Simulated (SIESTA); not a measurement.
Crystal: Cr.

```
Cr
1.0
    -1.48445    1.48445    1.48445
     1.48445   -1.48445    1.48445
     1.48445    1.48445   -1.48445
Cr
1
Direct
  0.00000 0.00000 0.00000
```

Base run:

- Program: SIESTA 5.4.2
- Functional: PBE
- Potentials or basis: PseudoDojo 0.4 standard (PBE files)
- Basis: DZP (energy shift 0.003 Ry; two zetas on semicore shells)
- Grid cutoff: 800 Ry
- Energy shift: 0.003 Ry
- k mesh: 12 × 12 × 12
- Occupations: fermi-dirac, width 0.05 eV
- Spin: collinear spin, ferromagnetic start
- Starting moments: [3.0] μB
- Fixed moment: 4 μB

Its results: pressure 54.5 GPa; site moments Cr +4.00 μB.

The run is repeated on the same cell with these changes: fixed moment from 4 μB to 2 μB. What comes out?

Pressure -0.4 GPa; site moments Cr +2.00 μB.

Caveats: the basis of atomic orbitals isn't converged, which shifts pressures, moduli and gaps; the total moment is fixed, so each spin has its own Fermi level; the pressure on the cell as given is tens of GPa (some runs).

Cost: of two timed runs behind this (PBE single point), the shorter needed 77 s of wall time and the longer 1.9 min, on one thread of Intel Xeon Platinum 8488C (Sapphire Rapids). Launch command of the longer: `siesta Cr.fdf > Cr.out 2>&1`. The hosts were shared, so the times are rough.
